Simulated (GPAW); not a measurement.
Runs of GPAW 26.7.0 on Ru. The structure is hexagonal, space group P6_3/mmc (No. 194). Conventional cell: a = 2.706 Å, b = 2.706 Å, c = 4.282 Å, α = 90.00°, β = 90.00°, γ = 120.00°. Around Ru (site symmetry -6m2) lie 12 Ru at 2.65 to 2.71 Å. 

```tsv
task	level	potentials or basis	cell	k mesh	cutoff (eV)	optimizer	fmax	max steps	target pressure	band path	grid spacing	gap on the mesh (eV)	pressure (GPa)	relaxed volume (Å³/atom)
relaxation of cell and atoms	PBEint	PAW data sets generated in the run's folder for this functional, pw	relaxed	8 × 8 × 5	600	BFGS	0.05 eV/Å	60	-	-	-	none	0.1	13.35
relaxation of cell and atoms	PBEsol	PAW data sets generated in the run's folder for this functional, pw	relaxed to 30 GPa	8 × 8 × 5	600	BFGS	0.02 eV/Å	60	30 GPa	-	-	none	30.0	-
relaxation of cell and atoms	PBEsol	PAW data sets generated in the run's folder for this functional, pw	relaxed	8 × 8 × 5	600	BFGS	0.02 eV/Å	60	-	-	-	none	0.1	13.26
single point	PBEsol	PAW data sets generated in the run's folder for this functional, pw	atoms moved at random, drawn with an rms of 0.05 Å	11 × 11 × 6	600	-	-	-	-	-	-	none	-6.8	-
relaxation of cell and atoms	M06-L	GPAW PAW data sets (gpaw-data 1.2.1), pw	relaxed	8 × 8 × 5	600	LBFGS	0.02 eV/Å	60	-	-	-	none	0.0	(a)
relaxation of cell and atoms	PBEsol	PAW data sets generated in the run's folder for this functional, pw	relaxed to 20 GPa	8 × 8 × 5	600	BFGS	0.02 eV/Å	60	20 GPa	-	-	none	20.0	-
```

Alike in all rows: no spin polarisation; smearing fermi-dirac 0.05 eV.

Task: Fill in the values left out.

Result: (a) 13.20.

Caveats: the real-space grid changes only in steps as the cell moves (some runs); the PAW data sets were made with another functional, which shifts forces and pressure a little (some runs).

A k mesh can miss the band edges, and the runs leave out spin-orbit coupling on Ru.

A gap of «none» marks a metal or a gap under the smearing width.

Wall time of the runs with 2 atoms in the input: PBEint cell relaxation, 42 s; PBEsol cell relaxation (3 runs), 45 to 65 s each; PBEsol single point, 2.3 min; M06-L cell relaxation, 6.8 min. They ran on one thread of Arm Neoverse V2 or Intel Xeon Platinum 8488C (Sapphire Rapids). This isn't a like-for-like benchmark. The hosts were shared, so the times are rough.
